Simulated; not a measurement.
# GaAs: the effect of functional

GaAs:

```
As Ga
1.0
     2.72753    0.00000    0.00000
     0.00000    5.37283    0.00000
     0.00000    0.00000    2.87745
As Ga
1 1
Direct
  0.00000 0.00000 0.00061
  0.00000 0.50000 0.64939
```

Measurements of this composition are mostly on another form, of space group No. 216.

The cell isn't the ideal one: volume scaled by 1.06.

Alike in all runs:

| Quantity | Value |
| --- | --- |
| Program | unnamed code |
| Task | single point |
| Potentials or basis | all-electron LAPW, scalar-relativistic |
| Cutoff | 247 eV (chosen from the basis error) |
| Basis error allowed | 0.001 eV/atom |
| k mesh | 10 × 5 × 9 |
| Occupations | fermi-dirac, width 0.05 eV |
| Spin | no spin polarisation |

| functional | pressure (GPa) | largest force (eV/Å) |
| --- | --- | --- |
| LDA | -7.8 | 0.11 |
| PBEsol | ? | ? |
| r2SCAN | -5.4 | 0.15 |

**Question.** What does the run with functional PBEsol give?

**Answer.** Pressure -6.4 GPa; largest force 0.09 eV/Å.

Runs at the PBE level aren't shown here.

Wall time of the runs with 2 atoms in the input: LDA single point, 44 s; PBEsol single point, 45 s; r2SCAN single point, 49 s. They ran on one thread of Arm Neoverse V1. This isn't a like-for-like benchmark. The hosts were shared, and the program was a development build.
